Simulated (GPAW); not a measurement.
## TiRh: single point with PBE

The system is TiRh.

```
Rh Ti
1.0
     2.98800    0.00000    0.00000
     0.00000    2.98800    0.00000
     0.00000    0.00000    3.35000
Rh Ti
1 1
Direct
  0.99333 0.00013 0.00863
  0.48819 0.50090 0.50897
```

The cell isn't the ideal one: atoms moved at random, drawn with an rms of 0.05 Å.

- Program: GPAW 26.7.0
- Task: single point
- Functional: PBE
- Potentials or basis: GPAW PAW data sets (gpaw-data 1.2.1)
- Cutoff: 600 eV
- Basis: pw
- k mesh: 9 × 9 × 8
- Occupations: fermi-dirac, width 0.05 eV
- Spin: no spin polarisation

```
Pressure               : 1.2 GPa
Largest force          : 0.063 eV/Å
Band gap on the k mesh : none (metal or under the smearing width)
```

Forces on the atoms (eV/Å):
```
Rh  -0.062  0.009  0.005
Ti   0.062 -0.009 -0.005
```

Stress tensor (GPa, compression positive):
```
0.26 0.00 0.00
0.00 0.28 0.00
0.00 0.00 3.05
```

Levels at points of the mesh, in eV from the Fermi level:
```tsv
k point	band 11	band 12	band 13	band 14	band 15	band 16
(0.00, 0.00, 0.00)	-2.40	-2.40	-1.74	0.32	1.22	2.52
(0.00, 0.00, 0.50)	-2.23	-2.23	-1.34	-1.24	-0.43	0.77
```

Run time: 2.4 min on 1 thread of Arm Neoverse V2, on a shared host, peak memory 0.34 GiB.
